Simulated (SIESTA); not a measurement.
FeO2:

```
CELL_PARAMETERS angstrom
1.49585 0.86363 4.92114
-1.49585 0.86363 4.92114
0.00000 -1.72726 4.92114
ATOMIC_POSITIONS crystal
Fe 0.50000 0.50000 0.50000
O 0.23208 0.23208 0.23208
O 0.76792 0.76792 0.76792
```

The cell comes from a database or a generator and needn't be the stable form of this composition.

Base run:

| Item | Value |
| --- | --- |
| Program | SIESTA 5.4.2 |
| Functional | PBEsol |
| Potentials or basis | PseudoDojo 0.4 standard (PBEsol files) |
| Basis | DZP (energy shift 0.003 Ry; two zetas on semicore shells) |
| Grid cutoff | 800 Ry |
| Energy shift | 0.003 Ry |
| k mesh | 8 × 8 × 8 |
| Occupations | fermi-dirac, width 0.05 eV |
| Spin | collinear spin, ferromagnetic start |
| Starting moments | [3.0, 0.0, 0.0] μB |
| Hubbard terms | Fe d U = 6 eV |

Its results: band gap on the k mesh none (metal or under the smearing width); pressure -1.0 GPa; net moment 4.00 μB per cell; site moments Fe +4.07; O -0.04 μB; largest force 0.099 eV/Å.

Q: The run is repeated on the same cell with these changes: hubbard terms from Fe d U = 6 eV to Fe d U = 4 eV. What comes out?

A: Band gap on the k mesh none (metal or under the smearing width); pressure -4.3 GPa; net moment 4.00 μB per cell; site moments Fe +3.89; O +0.06 μB; largest force 0.153 eV/Å.

Caveats: short orbitals over semicore shells can move pressures by several GPa; the basis of atomic orbitals isn't converged, which shifts pressures, moduli and gaps; a cell with one magnetic atom can't hold antiferromagnetic order, which such compounds often take.

Time and hardware: of two timed runs behind this (inputs of 3 atoms), the shorter took 3.1 min of wall time and the longer 3.2 min, on one thread of AMD EPYC 9R45 (Zen 5). Launch command of the longer: `siesta < FeO2.fdf > FeO2.out 2>&1`. The hosts were shared, so the times are rough.
